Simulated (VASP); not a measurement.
The system is SnF4.

```
CELL_PARAMETERS angstrom
-2.02500 2.02500 3.96500
2.02500 -2.02500 3.96500
2.02500 2.02500 -3.96500
ATOMIC_POSITIONS crystal
Sn 0.00000 0.00000 0.00000
F 0.23700 0.23700 0.00000
F 0.76300 0.76300 0.00000
F 0.50000 0.00000 0.50000
F 0.00000 0.50000 0.50000
```

```yaml
Program: VASP 6.6.1
Task: relaxation of cell and atoms
Functional: PBEsol
Potentials_or_basis: VASP PAW PBE potentials, release 64 (Sn_d, F)
Cutoff: 600 eV
k_mesh: 10 × 10 × 10
Occupations: gaussian, width 0.03 eV
Spin: no spin polarisation
```

At the start: pressure 4.6 GPa; volume 13.01 Å³/atom.

Question: Where does the relaxation end?

Answer: Over 9 steps the energy falls by 6.8 meV/atom and the volume is 13.44 Å³/atom (+3.4 %); space group I4/mmm (No. 139, to 0.05 Å).

Step by step:
```
step  energy change (eV)  largest force (eV/Å)  pressure (GPa)  volume (Å³)
   1              0.0000                0.5175            4.65        65.04
   2              0.0139                0.9587           -3.94        68.65
   3             -0.0277                0.1974            0.45        66.61
   4             -0.0332                0.0438           -0.15        67.43
   5             -0.0338                0.0146            0.02        67.24
   6             -0.0338                0.0111           -0.04        67.25
   7             -0.0338                0.0028            0.05        67.23
   8             -0.0338                0.0006            0.06        67.22
   9             -0.0338                0.0053            0.06        67.22
```

Final structure:
```cif
data_structure
_symmetry_space_group_name_H-M 'P 1'
_symmetry_Int_Tables_number 1
_cell_length_a 4.9333
_cell_length_b 4.9333
_cell_length_c 4.9333
_cell_angle_alpha 130.828
_cell_angle_beta 130.828
_cell_angle_gamma 72.086
_cell_volume 67.22
loop_
_atom_site_label
_atom_site_type_symbol
_atom_site_fract_x
_atom_site_fract_y
_atom_site_fract_z
_atom_site_occupancy
Sn1 Sn 0.00000 0.00000 0.00000 1
F1 F 0.23783 0.23783 0.00000 1
F2 F 0.76217 0.76217 0.00000 1
F3 F 0.50000 0.00000 0.50000 1
F4 F 0.00000 0.50000 0.50000 1
```

Caveat: the PAW data sets were made with another functional, which shifts forces and pressure a little.

The PBEsol cell relaxation behind this (5 atoms in its input) took 18 min on one MPI rank of Intel Xeon Platinum 8375C (Ice Lake). Launch command: `mpirun -np 1 vasp_std > vasp.out`. The host was shared, so the time is rough.
